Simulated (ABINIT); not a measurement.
The system is InTe.

```
Te In
1.0
     0.00000    3.08000    3.08000
     3.08000    0.00000    3.08000
     3.08000    3.08000    0.00000
Te In
1 1
Direct
  0.50000 0.50000 0.50000
  0.00000 0.00000 0.00000
```

Base run:

| Quantity | Value |
| --- | --- |
| Program | ABINIT 10.8.3 (patched build) |
| Functional | rPW86PBE |
| Potentials or basis | JTH PAW PBE v2.0 |
| Cutoff | 599 eV |
| k mesh | 8 × 8 × 8 |
| Occupations | fermi-dirac, width 0.05 eV |
| Spin | no spin polarisation |

Its results: band gap on the k mesh none (metal or under the smearing width); pressure 6.4 GPa.

Question: The run is repeated on the same cell with these changes: functional from rPW86PBE to r2SCAN; cutoff from 599 eV to 707 eV; fine-grid cutoff from 1197.3 eV to 1306.15 eV. What comes out?

Answer: Band gap on the k mesh none (metal or under the smearing width); pressure 1.6 GPa.

Caveats: the PAW data sets were made with another functional, which shifts forces and pressure a little; spin-orbit coupling is left out, which moves the levels of the heavy elements.

Wall time of the runs with 2 atoms in the input: rPW86PBE band structure, 90 s; r2SCAN band structure, 6.4 min. They ran on one thread of Arm Neoverse V1. Launch command: `abinit run.abi > log 2>&1`. The times give a sense of scale, and aren't a controlled comparison. The hosts were shared with other jobs.
